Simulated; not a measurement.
**TbS: band structure with r2SCAN+U**

The system is TbS.

```xyz
2
Lattice="0.0000 2.7580 2.7580 2.7580 0.0000 2.7580 2.7580 2.7580 0.0000" Properties=species:S:1:pos:R:3 pbc="T T T"
Tb    0.0000    0.0000    0.0000
S     2.7580    2.7580    2.7580
```

```
Program                             : unnamed code
Task                                : band structure
Functional                          : r2SCAN
Potentials or basis                 : built-in PAW
Cutoff                              : 500 eV (not typed: the program's choice for these potentials)
k mesh                              : 8 × 8 × 8
Occupations                         : fermi-dirac, width 0.05 eV
Spin                                : collinear spin, ferromagnetic start
Starting moments                    : [6.0, 0.0] μB
Hubbard terms                       : Tb f U = 3 eV
Path                                : [["G", "X", "W", "K", "G", "L", "U", "W", "L", "K"], ["U", "X"]]
Points for each segment of the path : 14
Hubbard projectors                  : ortho-atomic (the default)
Double counting                     : fll (the default)
```

```
Pressure               : 1.8 GPa
Band gap on the k mesh : none (metal or under the smearing width)
Net moment             : 6.07 μB per cell
Absolute moment        : 6.15 μB per cell
Site moments           : Tb +6.00; S -0.04 μB
```

Levels at the corners of the path, in eV from the Fermi level:
Spin up:
```tsv
point	band 12	band 13	band 14	band 15	band 16	band 17	band 18	band 19
Γ	-6.98	-3.55	-3.55	-3.55	-0.36	-0.36	-0.36	0.42
X	-6.91	-5.83	-4.30	-4.30	-2.55	1.73	3.28	3.98
W	-6.91	-5.87	-5.52	-5.52	0.84	0.84	2.76	3.44
K	-6.91	-5.94	-5.72	-5.09	-0.67	3.09	3.23	3.44
Γ	-6.98	-3.55	-3.55	-3.55	-0.36	-0.36	-0.36	0.42
L	-7.63	-6.93	-5.82	-5.82	2.46	2.77	2.85	2.85
U	-6.91	-5.94	-5.72	-5.09	-0.67	3.09	3.23	3.44
W	-6.91	-5.87	-5.52	-5.52	0.84	0.84	2.76	3.44
L	-7.63	-6.93	-5.82	-5.82	2.46	2.77	2.85	2.85
K	-6.91	-5.94	-5.72	-5.09	-0.67	3.09	3.23	3.44
U	-6.91	-5.94	-5.72	-5.09	-0.67	3.09	3.23	3.44
X	-6.91	-5.83	-4.30	-4.30	-2.55	1.73	3.28	3.98
```
Spin down:
```csv
point,band 5,band 6,band 7,band 8,band 9,band 10,band 11,band 12,band 13,band 14
Γ,-15.95,-3.98,-3.98,-3.98,-3.52,0.21,0.21,0.21,1.21,1.21
X,-15.39,-5.52,-4.43,-4.43,-3.36,-2.16,0.80,0.96,0.96,1.83
W,-15.03,-5.85,-5.31,-5.31,-3.36,0.45,0.45,0.83,1.36,1.36
K,-15.05,-5.83,-5.46,-5.06,-3.36,-0.50,0.75,0.85,0.97,1.77
Γ,-15.95,-3.98,-3.98,-3.98,-3.52,0.21,0.21,0.21,1.21,1.21
L,-14.45,-7.42,-5.67,-5.67,-3.41,0.65,0.81,0.81,1.74,1.74
U,-15.05,-5.83,-5.46,-5.06,-3.36,-0.50,0.75,0.85,0.97,1.77
W,-15.03,-5.85,-5.31,-5.31,-3.36,0.45,0.45,0.83,1.36,1.36
L,-14.45,-7.42,-5.67,-5.67,-3.41,0.65,0.81,0.81,1.74,1.74
K,-15.05,-5.83,-5.46,-5.06,-3.36,-0.50,0.75,0.85,0.97,1.77
U,-15.05,-5.83,-5.46,-5.06,-3.36,-0.50,0.75,0.85,0.97,1.77
X,-15.39,-5.52,-4.43,-4.43,-3.36,-2.16,0.80,0.96,0.96,1.83
```

Eigenvalues of the final occupation matrices:
```
  site  spin  trace                         eigenvalues
site 1     1   6.97  1.00 1.00 1.00 1.00 1.00 1.00 1.00
site 1     2   1.09  0.01 0.01 0.01 0.02 0.02 0.02 1.00
```

Run time: 14 s on 2 threads of Arm Neoverse V1 (shared host), peak memory 0.54 GiB.

Caveat: the magnetic or orbital state may not be the lowest; spin-orbit coupling is left out, which moves the levels of the heavy elements; the PAW data sets come from PBE, with cores solved anew for the run's functional, which leaves a small shift of forces and pressure. The state reached can hang on the start; a lower one may exist.
